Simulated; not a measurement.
# TiO: a faulty run and its cure

The input below was meant for crystalline TiO, with PBEsol, plane waves and PAW.

```yaml
crystal:
  lattice:
    - [3.0309987015, 0.0, 0.0]
    - [-1.5154993507, 2.6249218743, 0.0]
    - [0.0, 0.0, 3.2377]
  atoms:
    - { symbol: Ti, position: [0.6666666667, 0.3333333333, 0.0] }
    - { symbol: O, position: [0.0, 0.0, 0.5] }
basis:
  ecutwfc: 420
kpoints:
  mp_grid: { grid: [18, 18, 14] }
hamiltonian:
  xc: pbesol
scf:
  occupations: { method: gaussian, width: 0.1 }
output:
  forces: true
  stress: true
  eigenvalues: true
magnetization:
  spin_orbit: true
```

Command:

```bash
dft run input.yaml --threads 1 --pin off --max-ram 2560MiB --backend cpu --events-out ev --progress --plain --runs-dir out
```

Output, shortened:

```text
Error: inconsistent input (magnetization.spin_orbit, magnetization.noncollinear): true requires noncollinear: true — spin–orbit coupling acts on 2-spinor wavefunctions; set both flags
```

Problem. Name the fault and the cure.

Solution. The fault is spin-orbit coupling without non-collinear spin. The coupling acts on two-component spinors. The cure is the spin-orbit key removed, as no coupling was intended (to keep it, non-collinear spin must be switched on).

The change to the input:

```diff
-magnetization:
-  spin_orbit: true
```

The mended run converges, with a pressure of -40.40 GPa, no gap.

The mended run took 12 s on 1 thread of Intel(R) Xeon(R) Platinum 8259CL CPU @ 2.50GHz (Skylake/Cascade Lake), on a shared host, peak memory 0.48 GiB.

This form isn't the usual stable structure of the compound.